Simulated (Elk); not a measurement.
# HoSe: Fourier components of the all-electron density

```yaml
crystal:
  lattice:
    - [0.00000, 2.84000, 2.84000]
    - [2.84000, 0.00000, 2.84000]
    - [2.84000, 2.84000, 0.00000]
  atoms:
    - { symbol: Ho, position: [0.00000, 0.00000, 0.00000] }
    - { symbol: Se, position: [0.50000, 0.50000, 0.50000] }
```

Atoms are numbered in the order listed.

The geometry is COD entry 9008648, unchecked; take it as a test cell.

Semilocal functionals without a Hubbard term describe localised f shells poorly; where the shell is localised, the real material differs.

Runs of this kind can end on a higher state of the open shell or of the magnetic order, so this needn't be the ground state of the method.

Spin–orbit coupling is left out, though it moves levels of the heavy atoms by tenths of an eV or more.

The calculation used DFT, PBE, all-electron APW+lo, Dirac cores, scalar-relativistic bands in Elk 11.2.3 with local patches.

Sampling and basis: a Γ-centred 9×9×9 k mesh, Fermi–Dirac smearing of 0.0544 eV, R·Kmax = 8 on the mean sphere radius, lmax = 10, spin-polarised from start moments Ho1 up, ending with a cell moment of 3.36 μB; no run of a second program bears this one out, and levels, gaps and moments can depend on Elk's basis and start.

|F| is in electrons for the cell listed above (2 atoms), for atoms at rest (no thermal factor, no anomalous dispersion); h k l refer to that cell's reciprocal vectors, one member of each set of equal d and |F|.

List the first reflections with d and |F|.


```
  h k l  count   d (Å)  sin θ/λ (1/Å)  F modulus (e)
  1 0 0      8  3.2793          0.152          29.94
  1 0 1      6  2.8400          0.176          85.64
 1 0 -1     12  2.0082          0.249          77.46
  2 1 2     24  1.7126          0.292          26.16
  0 2 0      8  1.6397          0.305          71.75
  2 0 2      6  1.4200          0.352          67.40
  1 3 1     24  1.3031          0.384          23.15
  1 2 3     24  1.2701          0.394          63.74
  3 3 2     24  1.1594          0.431          60.68
  3 0 2     24  1.0931          0.457          21.17
  3 0 0      8  1.0931          0.457          21.21
 0 2 -2     12  1.0041          0.498          55.62
 1 -2 2     48  0.9601          0.521          19.78
  0 3 3      6  0.9467          0.528          53.55
  1 4 1     24  0.9467          0.528          53.56
  3 4 1     24  0.8981          0.557          51.62
3 -1 -1     24  0.8662          0.577          18.80
2 -2 -2     24  0.8563          0.584          49.88
  4 4 4      8  0.8198          0.610          48.36
  5 3 3     24  0.7954          0.629          17.90
  4 0 3     24  0.7954          0.629          17.94
2 -1 -3     24  0.7877          0.635          46.76
  5 4 3     48  0.7590          0.659          45.43
  4 5 4     24  0.7395          0.676          17.29
 3 -2 2     48  0.7395          0.676          17.22
  0 4 4      6  0.7100          0.704          42.98
  5 3 5     24  0.6939          0.721          16.64
 4 3 -1     24  0.6888          0.726          41.85
  5 1 0     24  0.6888          0.726          41.92
 0 3 -3     12  0.6694          0.747          40.74
```

What is F(000)?

The number of electrons in the cell, 101.

Timing: the Elk run behind this (2 atoms in its input) took 2.6 min (wall time) on one thread (processor not recorded).
